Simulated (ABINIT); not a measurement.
TlBi2:

```xyz
3
Lattice="5.7087 0.0000 0.0000 -2.8543 4.9438 0.0000 0.0000 0.0000 3.3938" Properties=species:S:1:pos:R:3 pbc="T T T"
Bi    0.0000    3.2959    1.6969
Bi    2.8543    1.6479    1.6969
Tl    0.0000    0.0000    0.0000
```

The cell is a database's computed one.

Base run:

```yaml
Program: ABINIT 10.8.3 (patched build)
Functional: r2SCAN
Potentials_or_basis: PseudoDojo NC SR PBE v0.4.1 standard
Cutoff: 1088 eV
k_mesh: 5 × 5 × 6
Occupations: fermi-dirac, width 0.05 eV
Spin: no spin polarisation
```

Its results: band gap on the k mesh none (metal or under the smearing width); pressure -0.8 GPa.

Task: The run is repeated on the same cell with these changes: potentials or basis from PseudoDojo NC SR PBE v0.4.1 standard to unnamed-code PAW PBE default generated set, frozen core; cutoff from 1088 eV to 490 eV. What comes out?

Result: Band gap on the k mesh none (metal or under the smearing width); pressure 0.0 GPa.

Caveats: spin-orbit coupling is left out, which moves the levels of the heavy elements; a meta-GGA on potentials with a model core is unreliable (some runs); the potentials were made for another functional, which shifts forces and pressure (some runs); the PAW data sets were made with another functional, which shifts forces and pressure a little (some runs).

Cost: of two timed runs behind this (r2SCAN single point; inputs of 3 atoms), the shorter needed 47 s of wall time and the longer 4.3 min, on 4 MPI ranks of Intel Xeon 6975P-C (Granite Rapids). Launch command: `mpirun --bind-to none -np 4 abinit run.abi > log 2>&1`. The hosts were shared with other jobs.
